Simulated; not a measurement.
H2Se on a (110) slab of Ge (Fd-3m (No. 227)), 4 planes, outer planes Ge (top) and Ge (bottom), 1 a cell of 45.9 Å², relaxed and still whole (its atoms last):

```yaml
crystal:
  lattice:
    - [8.06015, 0.00000, 0.00000]
    - [0.00000, 5.69938, 0.00000]
    - [0.00000, 0.00000, 25.12581]
  atoms:
    - { symbol: Ge, position: [0.25000, 0.00000, 0.31840] }
    - { symbol: Ge, position: [0.75000, 0.00000, 0.31840] }
    - { symbol: Ge, position: [0.50000, 0.25000, 0.31840] }
    - { symbol: Ge, position: [0.00000, 0.25000, 0.31840] }
    - { symbol: Ge, position: [0.50000, 0.50000, 0.39860] }
    - { symbol: Ge, position: [0.00000, 0.50000, 0.39860] }
    - { symbol: Ge, position: [0.75000, 0.75000, 0.39860] }
    - { symbol: Ge, position: [0.25000, 0.75000, 0.39860] }
    - { symbol: Ge, position: [0.75708, 0.97681, 0.48439] }
    - { symbol: Ge, position: [0.24180, 0.01798, 0.47860] }
    - { symbol: Ge, position: [0.99292, 0.27319, 0.48439] }
    - { symbol: Ge, position: [0.50820, 0.23202, 0.47860] }
    - { symbol: Ge, position: [0.98853, 0.46276, 0.57495] }
    - { symbol: Ge, position: [0.51952, 0.55339, 0.54370] }
    - { symbol: Ge, position: [0.23048, 0.69661, 0.54370] }
    - { symbol: Ge, position: [0.76147, 0.78724, 0.57495] }
    - { symbol: Se, position: [0.37500, 0.62500, 0.67697] }
    - { symbol: H, position: [0.26599, 0.52363, 0.71856] }
    - { symbol: H, position: [0.48401, 0.72637, 0.71856] }
```

Theory: DFT PBE+D3(BJ), scalar-relativistic, plane waves, PAW. Cutoff 420 eV; k points 3×4×1 on the computed 19-atom cell (Γ-centred); Gaussian smearing, width 0.10 eV; no spin polarisation. A dipole correction removes the field between periodic images along c.

It binds with 0.43 eV a molecule against the clean slab and the free molecule (no zero-point or thermal terms); its shortest contact is Se–Ge 3.57 Å. Take first-order desorption with no barrier to adsorption, no reaction on the face and an assumed prefactor of 10^13 s⁻¹.

**Question.** How long does a molecule stay at 573 K?

**Answer.** τ = ν⁻¹·exp(E/k_BT) with k_BT = 0.0494 eV: E/k_BT = 8.7, so τ ≈ 6×10^-10 s. At about one hit a site a second (10⁻⁶ mbar) the coverage is near τ × 1 s⁻¹, so a layer needs more than atmospheric pressure.

**Question.** Where does its peak lie in a desorption experiment heated at 2 K/s?

**Answer.** The peak obeys E/(k_B·T_p²) = (ν/β)·exp(−E/k_BT_p). Solving gives T_p ≈ 162 K (E/k_BT_p = 30.9). An error of 0.1 eV in E moves it by about 38 K, and larger molecules have larger prefactors, which lowers it.

**Question.** Another start (flat) ends as H + HSe with E_ads = -1.90 eV (negative is bound). What does this add?

**Answer.** The reacted state lies 1.47 eV below the whole molecule, and a relaxation reached it with no barrier from that start. The whole molecule may then be a precursor, and τ and T_p above hold only if it doesn't react first.

The clean reference is an ideal cut relaxed in this small cell. Real faces with dangling bonds reconstruct or are passivated, and a lower clean face would weaken the binding, shorten τ and lower T_p.

Wall times, where recorded: PBE+D3(BJ) cell relaxation (2 atoms), 4.9 s; PBE+D3(BJ) single point (3 runs, 3 to 19 atoms), 4.1 to 37 s each; PBE+D3(BJ) relaxation (5 runs, 3 to 19 atoms), 12 s to 40 min each. They ran on 4 threads of various Arm Neoverse and Intel Xeon processors. Launch command of the longest: `dft run input.yaml --threads 4 --pin off --max-ram 10240MiB --backend cpu --events-out ev --progress --plain --runs-dir out`. This isn't a like-for-like benchmark. The hosts were shared, so the times are rough. The program was a development build.
